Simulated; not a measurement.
Runs of the program on InAg3. The structure is hexagonal, space group P-6m2 (No. 187). The conventional cell has a = 3.086 Å, b = 3.086 Å, c = 9.473 Å, α = 90.00°, β = 90.00°, γ = 120.00°. In (site symmetry -6m2) is surrounded by 6 Ag at 2.99 Å and 6 In at 3.09 Å. Around Ag (site symmetry 3m) lie 9 Ag at 2.94 to 3.09 Å and 3 In at 2.99 Å. Ag (site symmetry -6m2) has 12 Ag at 2.94 to 3.09 Å as nearest neighbours. The cell comes from a database or a generator and needn't be the stable form of this composition.

```csv
task,level,cutoff (eV),basis error allowed,pressure (GPa),largest force (eV/Å)
single point,PBEsol,231,0.001 eV/atom,-5.9,0.18
band structure,r2SCAN,214,0.002 eV/atom,(a),0.18
band structure,PBEsol,214,0.002 eV/atom,-5.9,0.18
band structure,LDA,214,0.002 eV/atom,-9.4,0.21
```

Alike in all rows: potentials or basis all-electron LAPW, scalar-relativistic; no spin polarisation; cell as given; k mesh 10 × 10 × 3; smearing fermi-dirac 0.05 eV.

Question: Estimate the missing entries.

Answer: (a) -3.0.

Not every run made on this cell is shown here.

Wall time of the runs with 4 atoms in the input: PBEsol single point, 23 s; LDA band structure, 35 s; PBEsol band structure, 36 s; r2SCAN band structure, 45 s. They ran on 2 threads of Arm Neoverse V2. Each time covers all that its run computed. The hosts were shared, and the program was a development build.
